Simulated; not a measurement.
Runs of the program on InP. Symmetry: P6_3mc, No. 186, hexagonal system. The conventional cell has a = 4.168 Å, b = 4.168 Å, c = 6.840 Å, α = 90.00°, β = 90.00°, γ = 120.00°. In (site symmetry 3m) is surrounded by 4 P at 2.55 to 2.56 Å. P (site symmetry 3m) has 4 In at 2.55 to 2.56 Å as nearest neighbours. Measurements of this composition are mostly on another form, of space group No. 216.

```tsv
task	level	spin	cell	k mesh	cutoff (eV)	points for each segment of the path	gap on the mesh (eV)	pressure (GPa)	V0 of scaled cells (Å³/atom)	B0 (GPa)
relaxation of cell and atoms	PBEsol+D3(BJ)	off	relaxed	7 × 7 × 4	420	-	0.79	0.0	-	-
single point	PBE	off	as given	7 × 7 × 4	350	-	0.66	1.8	-	-
single point	PBE	off	as given	10 × 10 × 6	420	-	0.66	1.8	-	-
band structure	PBE	SOC, no magnetisation	as given	7 × 7 × 4	420	14	0.63	(b)	-	-
equation of state	r2SCAN	off	as given	7 × 7 × 4	500	-	-	-	25.76	68
equation of state	LDA	SOC, no magnetisation	as given	7 × 7 × 4	420	-	-	-	24.68	(a)
```

Alike in all rows: potentials or basis built-in PAW; smearing fermi-dirac 0.05 eV.

Question: Fill in the values left out.

Answer: (a) 72; (b) 1.7.

Caveats: spin-orbit coupling is left out, which moves the levels of the heavy elements (some runs); odd divisions of the mesh miss points on the zone boundary, where band edges often lie, so the gap on the mesh can be too wide (some runs); the cell was scaled at fixed shape and fractional positions, which overstates the stiffness of a crystal with free parameters, most of all of layers and chains (some runs); the plane-wave basis is chosen anew once the cell has moved, so the energies of steps on either side of that aren't comparable (some runs); the PAW data sets come from PBE, with cores solved anew for the run's functional, which leaves a small shift of forces and pressure (some runs); the cutoff lies under the one recommended for these potentials (some runs); the PAW data sets were made with another functional, which shifts forces and pressure a little (some runs).

A k mesh can miss the band edges, and rows without SOC leave out spin-orbit coupling on In.

Wall-clock times with 4 atoms in the input: PBE single point (2 runs), 2.4 to 6.6 s each; PBEsol+D3(BJ) cell relaxation, 12 s; r2SCAN equation of state, 58 s; PBE band structure with spin-orbit coupling, 67 s; LDA equation of state with spin-orbit coupling, 1.9 min. They ran on 2 threads of Arm Neoverse V1. The times give a sense of scale, and aren't a controlled comparison. The hosts were shared, so the times are rough. The program was a development build.
